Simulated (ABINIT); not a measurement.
# Cu3Pd (Pm-3m) in ABINIT: positron lifetime with LDA

Aim: the positron lifetime of Cu3Pd with LDA.

Program: ABINIT 10.8.3 (patched build). These are calculated values, not measurements. Logs are shortened: lines on timing, memory, paths and dates and some standing lists are left out, and cuts for length are marked. The log counts tension as positive stress, the text compression.

### 1 The cell of the first run

It takes space group Pm-3m (No. 221, cubic). The conventional cell has a = 3.739 Å, b = 3.739 Å, c = 3.739 Å, α = 90.00°, β = 90.00°, γ = 90.00°. Pd (site symmetry m-3m) is surrounded by 12 Cu at 2.64 Å. Cu (site symmetry 4/mmm) has 4 Pd at 2.64 Å and 8 Cu at 2.64 Å as nearest neighbours.

### 2 Positron lifetime, LDA (volume scaled by 1.04)

Contents of run.abi:

```
# Datasets
ndtset 2

# Pseudopotentials
pp_dirpath "./"
pseudos "Pd.LDA_PW-JTH.xml, Cu.LDA_PW-JTH.xml"

# Structure
acell 3*1.0 Angstrom
rprim
     3.7385582001     0.0000000000     0.0000000000
     0.0000000000     3.7385582001     0.0000000000
     0.0000000000     0.0000000000     3.7385582001
ntypat 2
znucl 46 29
natom 4
typat 1 2 2 2
chkprim 0
chksymtnons 0
tolsym 1.0e-6
xred
            0.0            0.0            0.0
            1/2            1/2            0.0
            1/2            0.0            1/2
            0.0            1/2            1/2

# Plane-wave basis
ecut 26.0
pawecutdg 48.0

# Exchange and correlation
ixc 7

# SCF cycle
nstep 80

# Output
iomode 3
prteig 0
prtebands 0
prtwf 0

# Dataset 1: electrons
kptopt1 1
ngkpt1 5 5 5
nshiftk1 1
shiftk1 0.0 0.0 0.0
nband1 45
occopt1 4
tsmear1 0.005 eV
tolvrs1 1.0e-10
prtden1 1

# Dataset 2: positron in the electrons' density
positron2 1
ixcpositron2 11
getden2 1
kptopt2 0
nkpt2 1
kpt2 0.0 0.0 0.0
nband2 1
occopt2 2
occ2 1.0
posocc2 1.0
toldfe2 1.0e-7
nline2 10
nnsclo2 2
optforces2 0
optstress2 0
prtden2 0
```

Potentials or basis: JTH PAW LDA v2.0.

Started as:

```bash
$ abinit run.abi > log 2>&1
```

run.abo:

```text
.Version 10.8.3 of ABINIT
 DATASET    1 : space group Pm -3 m (#221); Bravais cP (primitive cubic)
================================================================================
 Values of the parameters that define the memory need for DATASET  1.
     intxc =       0    ionmov =       0      iscf =      17    lmnmax =      18
     lnmax =       6     mgfft =      36  mpssoang =       3    mqgrid =    3001
     natom =       4  nloc_mem =       2    nspden =       1   nspinor =       1
    nsppol =       1      nsym =      48    n1xccc =       1    ntypat =       2
    occopt =       4   xclevel =       1
       mpw =        2257          nfft =       46656          nkpt =          10
 PAW method is used; the additional fine FFT grid is defined by:
   mgfftf=        48    nfftf =    110592
================================================================================
================================================================================

 DATASET    2 : space group Pm -3 m (#221); Bravais cP (primitive cubic)
================================================================================
 Values of the parameters that define the memory need for DATASET  2.
     intxc =       0    ionmov =       0      iscf =      17    lmnmax =      18
     lnmax =       6     mgfft =      36  mpssoang =       3    mqgrid =    3001
     natom =       4  nloc_mem =       2    nspden =       1   nspinor =       1
    nsppol =       1      nsym =      48    n1xccc =       1    ntypat =       2
    occopt =       2   xclevel =       1
       mpw =        1103          nfft =       46656          nkpt =           1
 PAW method is used; the additional fine FFT grid is defined by:
   mgfftf=        48    nfftf =    110592
================================================================================
================================================================================

--------------------------------------------------------------------------------
------------- Echo of variables that govern the present computation ------------
--------------------------------------------------------------------------------
 -outvars: echo values of preprocessed input variables --------
            acell      1.8897261259E+00  1.8897261259E+00  1.8897261259E+00 Bohr
              amu      1.06420000E+02  6.35460000E+01
          chkprim           0
      chksymtnons           0
             ecut      2.60000000E+01 Hartree
           getden1          0
           getden2          1
              ixc           7
      ixcpositron1          1
      ixcpositron2         11
           jdtset        1    2
           kptopt1          1
           kptopt2          0
         kptrlatt        5    0    0      0    5    0      0    0    5
          kptrlen1     3.53242555E+01
          kptrlen2     3.00000000E+01
            natom           4
            nband1         45
            nband2          1
           ndtset           2
            ngfft          36      36      36
          ngfftdg          48      48      48
             nkpt1         10
             nkpt2          1
            nline1          4
            nline2         10
           nnsclo1          0
           nnsclo2          2
            nstep          80
             nsym          48
           ntypat           2
           occopt1          4
           occopt2          2
        optforces1          2
        optforces2          0
        optstress1          1
        optstress2          0
        pawecutdg      4.80000000E+01 Hartree
         positron1          0
         positron2          1
           prtden1          1
           prtden2          0
        prtebands           0
           prteig           0
            prtwf           0
            rprim      3.7385582001E+00  0.0000000000E+00  0.0000000000E+00
                       0.0000000000E+00  3.7385582001E+00  0.0000000000E+00
                       0.0000000000E+00  0.0000000000E+00  3.7385582001E+00
           shiftk1     0.00000000E+00  0.00000000E+00  0.00000000E+00
           shiftk2     5.00000000E-01  5.00000000E-01  5.00000000E-01
          spgroup         221
           toldfe1     0.00000000E+00 Hartree
           toldfe2     1.00000000E-07 Hartree
           tolsym      1.00000000E-06
           tolvrs1     1.00000000E-10
           tolvrs2     0.00000000E+00
           tsmear1     1.83746611E-04 Hartree
           tsmear2     1.00000000E-02 Hartree
            typat      1  2  2  2
           useylm           1
           xangst      0.0000000000E+00  0.0000000000E+00  0.0000000000E+00
                       1.8692791000E+00  1.8692791000E+00  0.0000000000E+00
                       1.8692791000E+00  0.0000000000E+00  1.8692791000E+00
                       0.0000000000E+00  1.8692791000E+00  1.8692791000E+00
            xcart      0.0000000000E+00  0.0000000000E+00  0.0000000000E+00
                       3.5324255520E+00  3.5324255520E+00  0.0000000000E+00
                       3.5324255520E+00  0.0000000000E+00  3.5324255520E+00
                       0.0000000000E+00  3.5324255520E+00  3.5324255520E+00
             xred      0.0000000000E+00  0.0000000000E+00  0.0000000000E+00
                       5.0000000000E-01  5.0000000000E-01  0.0000000000E+00
                       5.0000000000E-01  0.0000000000E+00  5.0000000000E-01
                       0.0000000000E+00  5.0000000000E-01  5.0000000000E-01
            znucl       46.00000   29.00000

[... 311 lines left out ...]

--- !BeginCycle
iteration_state: {dtset: 2, }
solver: {iscf: 17, nstep: 80, nline: 10, wfoptalg: 10, }
tolerances: {toldfe: 1.00E-07, }
...

     iter   Etot(hartree)      deltaE(h)  residm     nres2
 ETOT  1  -723.62786747599    -7.236E+02 2.758E+01 2.939E-01
 ETOT  2  -723.88061297903    -2.527E-01 1.407E-02 1.119E-01
 ETOT  3  -723.88130650045    -6.935E-04 2.402E-04 6.511E-02
 ETOT  4  -723.88132156053    -1.506E-05 7.901E-05 8.567E-03
 ETOT  5  -723.88132564747    -4.087E-06 5.555E-06 9.970E-04
 ETOT  6  -723.88132594795    -3.005E-07 7.149E-07 5.160E-05
 ETOT  7  -723.88132619503    -2.471E-07 1.078E-07 1.712E-07
 ETOT  8  -723.88132599399     2.010E-07 1.868E-08 2.770E-08
 ETOT  9  -723.88132599511    -1.121E-09 3.477E-09 2.588E-09
 ETOT 10  -723.88132599532    -2.134E-10 6.538E-10 5.391E-11

 At SCF step   10, etot is converged :
  for the second time, diff in etot=  2.134E-10 < toldfe=  1.000E-07

--- !ResultsGS
iteration_state: {dtset: 2, }
comment   : Summary of ground state results
lattice_vectors:
- [  7.0648511,   0.0000000,   0.0000000, ]
- [  0.0000000,   7.0648511,   0.0000000, ]
- [  0.0000000,   0.0000000,   7.0648511, ]
lattice_lengths: [   7.06485,    7.06485,    7.06485, ]
lattice_angles: [ 90.000,  90.000,  90.000, ] # degrees, (23, 13, 12)
lattice_volume:   3.5262170E+02
convergence: {deltae: -2.134E-10, res2:  5.391E-11, residm:  6.538E-10, diffor:  0.000E+00, }
etotal    :  -7.23881326E+02
entropy   :   0.00000000E+00
fermie    :  -4.85709721E-01
cartesian_stress_tensor: null
pressure_GPa: null
xred      :
- [  0.0000E+00,   0.0000E+00,   0.0000E+00, Pd]
- [  5.0000E-01,   5.0000E-01,   0.0000E+00, Cu]
- [  5.0000E-01,   0.0000E+00,   5.0000E-01, Cu]
- [  0.0000E+00,   5.0000E-01,   5.0000E-01, Cu]
cartesian_forces: null
force_length_stats: {min: null, max: null, mean: null, }
...

 Integrated electronic density in atomic spheres:
 ------------------------------------------------
 Atom  Sphere_radius  Integrated_density
    1        2.51165          0.13711671
    2        2.00090          0.05829047
    3        2.00090          0.05829047
    4        2.00090          0.05829047

--------------------------------------------------------------------------------
 Results for electron-positron annihilation:

 # Zero-positron density limit of Arponen and Pajanne fitted by Sterne & Kaiser
   Ref.: P.A. Sterne and J.H. Kaiser, Phys. Rev. B 43, 13892 (1991)
 # Enhancement factor of Sterne & Kaiser
   Ref.: P.A. Sterne and J.H. Kaiser, Phys. Rev. B 43, 13892 (1991)

 Positron lifetime                         (ps)   =  1.09997714E+02
 Positron lifetime with IPM for core elec. (ps)   =  1.10247344E+02
 Annihilation rate                         (ns-1) =  9.09109801E+00
 Annihilation rate with IPM for core elec. (ns-1) =  9.07051327E+00

 Annihilation rate core/valence decomposition:
   Core    contribution to ann.rate          (ns-1) =  7.69904836E-02
   Valence contribution to ann.rate          (ns-1) =  9.01410752E+00
   Core    contribution to ann.rate with IPM (ns-1) =  5.06612165E-02
   Valence contribution to ann.rate with IPM (ns-1) =  9.01985205E+00

 Annihilation rate PAW decomposition:
   Plane-wave contribution to ann.rate          (ns-1) =  9.06119072E+00
   Plane-wave valence contribution to ann.rate  (ns-1) =  8.79394707E+00
   On-site core contribution to ann.rate        (ns-1) = -1.90253173E-01
   On-site valence contribution to ann.rate     (ns-1) =  2.20160457E-01
   Plane-wave contribution to ann.rate with IPM (ns-1) =  8.96878062E+00
   Plane-wave core contrb. to ann.rate with IPM (ns-1) =  1.39966229E-01

      (*) IPM=Independent particle Model

================================================================================

 ----iterations are completed or convergence reached----

 Mean square residual over all n,k,spin=   65.378E-11; max=  65.378E-11
 reduced coordinates (array xred) for    4 atoms
       0.000000000000      0.000000000000      0.000000000000
       0.500000000000      0.500000000000      0.000000000000
       0.500000000000      0.000000000000      0.500000000000
       0.000000000000      0.500000000000      0.500000000000
 rms dE/dt=  0.0000E+00; max dE/dt=  0.0000E+00; dE/dt below (all hartree)
    1       0.000000000000      0.000000000000      0.000000000000
    2       0.000000000000      0.000000000000      0.000000000000
    3       0.000000000000      0.000000000000      0.000000000000
    4       0.000000000000      0.000000000000      0.000000000000

 cartesian coordinates (angstrom) at end:
    1      0.00000000000000     0.00000000000000     0.00000000000000
    2      1.86927910005000     1.86927910005000     0.00000000000000
    3      1.86927910005000     0.00000000000000     1.86927910005000
    4      0.00000000000000     1.86927910005000     1.86927910005000
 length scales=  1.889726125908  1.889726125908  1.889726125908 bohr
              =  1.000000000000  1.000000000000  1.000000000000 angstroms
 Fermi (or HOMO) energy (hartree) =  -0.48571   Average Vxc (hartree)=  -0.36055
 Eigenvalues (hartree) for nkpt=   1  k points:
 kpt#   1, nband=  1, wtk=  1.00000, kpt=  0.0000  0.0000  0.0000 (reduced coord)
  -0.48571

--- !EnergyTerms
iteration_state     : {dtset: 2, }
comment             : Components of total free energy in Hartree
kinetic             :  5.68630330607500E-02
local_psp           : -8.96629259229272E-01
PAW spherical_terms :  1.44412472146069E-02
positronic          : -8.25324978953905E-01
electronic          : -7.23395616273981E+02
electron_positron_interaction:  3.39612442188969E-01
total_energy        : -7.23881328810746E+02
total_energy_eV     : -1.96978144345232E+04
...

--- !EnergyTermsDC
iteration_state     : {dtset: 2, }
comment             : '"Double-counting" decomposition of free energy'
band_energy         : -4.85709721341928E-01
PAW spherical_terms :  0.00000000000000E+00
electron_positron_dc: -3.39612442188924E-01
positronic          : -8.25322163530861E-01
electronic          : -7.23395616273981E+02
electron_positron_interaction:  3.39612442188969E-01
total_energy_dc     : -7.23881325995323E+02
total_energy_dc_eV  : -1.96978143579116E+04
...

== END DATASET(S) ==============================================================
================================================================================

 -outvars: echo values of variables after computation  --------
            acell      1.8897261259E+00  1.8897261259E+00  1.8897261259E+00 Bohr
           etotal1    -7.2339561627E+02
           etotal2    -7.2388132600E+02
            fcart1    -0.0000000000E+00 -0.0000000000E+00 -0.0000000000E+00
                      -0.0000000000E+00 -0.0000000000E+00 -0.0000000000E+00
                      -0.0000000000E+00 -0.0000000000E+00 -0.0000000000E+00
                      -0.0000000000E+00 -0.0000000000E+00 -0.0000000000E+00
            fcart2     9.9999999999E+99  9.9999999999E+99  9.9999999999E+99
                       9.9999999999E+99  9.9999999999E+99  9.9999999999E+99
                       9.9999999999E+99  9.9999999999E+99  9.9999999999E+99
                       9.9999999999E+99  9.9999999999E+99  9.9999999999E+99
            rprim      3.7385582001E+00  0.0000000000E+00  0.0000000000E+00
                       0.0000000000E+00  3.7385582001E+00  0.0000000000E+00
                       0.0000000000E+00  0.0000000000E+00  3.7385582001E+00
           strten1     5.3186722719E-04  5.3186722719E-04  5.3186722719E-04
                       0.0000000000E+00  0.0000000000E+00  0.0000000000E+00
           strten2     9.9999999999E+99  9.9999999999E+99  9.9999999999E+99
                       9.9999999999E+99  9.9999999999E+99  9.9999999999E+99
           xangst      0.0000000000E+00  0.0000000000E+00  0.0000000000E+00
                       1.8692791000E+00  1.8692791000E+00  0.0000000000E+00
                       1.8692791000E+00  0.0000000000E+00  1.8692791000E+00
                       0.0000000000E+00  1.8692791000E+00  1.8692791000E+00
             xred      0.0000000000E+00  0.0000000000E+00  0.0000000000E+00
                       5.0000000000E-01  5.0000000000E-01  0.0000000000E+00
                       5.0000000000E-01  0.0000000000E+00  5.0000000000E-01
                       0.0000000000E+00  5.0000000000E-01  5.0000000000E-01
 Calculation completed.
```

It took 93 s on 1 thread of Intel Xeon Platinum 8488C (Sapphire Rapids), shared host; peak memory 0.14 GiB.

What came out:

* Free energy: -19684.5975 eV
* Pressure: -15.6 GPa
* Band gap on the k mesh: none (metal or under the smearing width)
* Positron lifetime, core in the independent-particle model: 110 ps
* Positron lifetime: 110 ps

Caveat: the PAW basis is incomplete for the positron.
